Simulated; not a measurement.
## Density of states of YSb

```cif
data_structure
_symmetry_space_group_name_H-M 'Fm-3m'
_symmetry_Int_Tables_number 225
_cell_length_a 6.1900
_cell_length_b 6.1900
_cell_length_c 6.1900
_cell_angle_alpha 90.000
_cell_angle_beta 90.000
_cell_angle_gamma 90.000
_cell_volume 237.18
loop_
_atom_site_label
_atom_site_type_symbol
_atom_site_symmetry_multiplicity
_atom_site_Wyckoff_symbol
_atom_site_fract_x
_atom_site_fract_y
_atom_site_fract_z
_atom_site_occupancy
Y1 Y 4 b 0.50000 0.00000 0.00000 1
Sb1 Sb 4 a 0.00000 0.00000 0.00000 1
```

The runs use the primitive cell with vectors (0.000, 3.095, 3.095), (3.095, 0.000, 3.095), (3.095, 3.095, 0.000) Å, to which the k mesh refers.

Symmetry: Fm-3m, No. 225, cubic system. Conventional cell: a = 6.190 Å, b = 6.190 Å, c = 6.190 Å, α = 90.00°, β = 90.00°, γ = 90.00°. Y (site symmetry m-3m) is surrounded by 6 Sb at 3.10 Å. Around Sb (site symmetry m-3m) lie 6 Y at 3.10 Å.

The cell is COD entry 1537612, as deposited and not checked against the literature; nothing was relaxed. It differs from other determinations.

No spin–orbit coupling, which matters for the heavy atoms here.

The calculation used DFT, PBE, all-electron LAPW, scalar-relativistic.

Sampling and basis: a Γ-centred 10×10×10 k mesh, Fermi–Dirac smearing of 0.03 eV, basis error target 0.5 meV/atom, no spin polarisation.

States per eV and cell, averaged over 0.6 eV, from -4.6 to 1.2 eV, with energies (bin centres) from the Fermi level; empty bins are left out. The partial columns, the largest 5 alone, are projections on Löwdin-orthogonalised atomic shells (those that the program's projection atoms carry: the occupied ones and, for some elements, an empty d or f shell; other empty shells have no column), summed over atoms of an element. Weights on diffuse s and p shells depend on that basis and aren't pure angular character.

| E (eV) | total | Sb 5p | Y 4d | Y 5s | Sb 5s | Y 4p |
| --- | --- | --- | --- | --- | --- | --- |
| -4.4 | 0.02 | 0.01 | 0.00 | 0.00 | 0.00 | 0.00 |
| -3.8 | 0.67 | 0.39 | 0.15 | 0.10 | 0.01 | 0.00 |
| -3.2 | 1.94 | 1.29 | 0.35 | 0.21 | 0.04 | 0.02 |
| -2.6 | 0.87 | 0.59 | 0.19 | 0.04 | 0.02 | 0.01 |
| -2.0 | 2.79 | 1.73 | 0.96 | 0.03 | 0.02 | 0.02 |
| -1.4 | 2.67 | 1.67 | 0.93 | 0.02 | 0.01 | 0.02 |
| -0.8 | 0.85 | 0.56 | 0.27 | 0.00 | 0.00 | 0.01 |
| -0.2 | 0.25 | 0.12 | 0.12 | 0.00 | 0.00 | 0.00 |
| 0.4 | 0.39 | 0.08 | 0.29 | 0.00 | 0.00 | 0.00 |
| 1.0 | 0.88 | 0.11 | 0.71 | 0.02 | 0.01 | 0.00 |

Question: Which of the resolved shells contributes most within 0.3 eV of the Fermi level?

Answer: Y 4d, with 60 % of all states there; Sb 5p follows with 37 %.

Question: Where is the centre of the filled Y 4d states between -14 eV and the top of the filled states?

Answer: -2.79 eV from the Fermi level.

The run behind this (2 atoms in its input) took 24 s on one thread (processor not recorded). The program was a development build.
